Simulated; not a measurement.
All-electron card of YPt3

```
Y Pt
1.0
     4.07610    0.00000    0.00000
     0.00000    4.07610    0.00000
     0.00000    0.00000    4.07610
Y Pt
1 3
Direct
  0.00000 0.00000 0.00000
  0.00000 0.50000 0.50000
  0.50000 0.00000 0.50000
  0.50000 0.50000 0.00000
```

Atoms are numbered in the order listed.

The conventional cell has a = 4.076 Å, b = 4.076 Å, c = 4.076 Å, α = 90.00°, β = 90.00°, γ = 90.00°. Around Y (atom 1) lie 12 Pt at 2.88 Å. Around Pt (atom 2) lie 4 Y at 2.88 Å and 8 Pt at 2.88 Å.

The cell is COD entry 1538851, as deposited and not checked against the literature; nothing was relaxed.

Spin polarisation is left out, and whether a magnetic state lies lower isn't shown here.

Spin–orbit coupling is left out, though it moves levels of the heavy atoms by tenths of an eV or more.

All numbers are computed: DFT, PBEsol, all-electron LAPW, scalar-relativistic; DFT, PBEsol, PAW with the program's default frozen-core files, scalar-relativistic.

For LAPW: a Γ-centred 8×8×8 k mesh, Fermi–Dirac smearing of 0.08 eV, basis error target 0.5 meV/atom, no spin polarisation. PAW takes a cutoff of 420 eV at this cell (files made with PBE, cores remade for this functional). The runs share mesh, smearing and spin set-up. Values come from LAPW unless marked.

| Quantity | Value |
| --- | --- |
| Pressure at this cell | -1.71 GPa |
| Band gap | none: with an odd electron count and no spin polarisation the bands can't all be full, a metal in this set-up (in compounds, spin order or a distortion in a larger cell can open a gap) |
| Density of states at the Fermi level (0.2 eV bin) | 3.00 states/eV per cell |
| Löwdin charges (with 0.38 e of the cell spilling out of the atomic basis, so their sizes and signs hang on that basis) | Y1 -0.16, Pt2 0.18 e |
| Bader charges (from the PAW run) | Y1 +1.69, Pt2 -0.56 e |
| Volume per atom | 114.3 bohr³ |

Run times: of two timed runs behind this (inputs of 4 atoms), the shorter took 30 s of wall time and the longer 3.3 min, on one thread of Arm Neoverse V1. Launch command: `dft run input.yaml --threads 1 --pin off --max-ram 4096MiB --backend cpu --events-out ev --progress --plain --runs-dir out`. The hosts were shared, and the program was a development build.
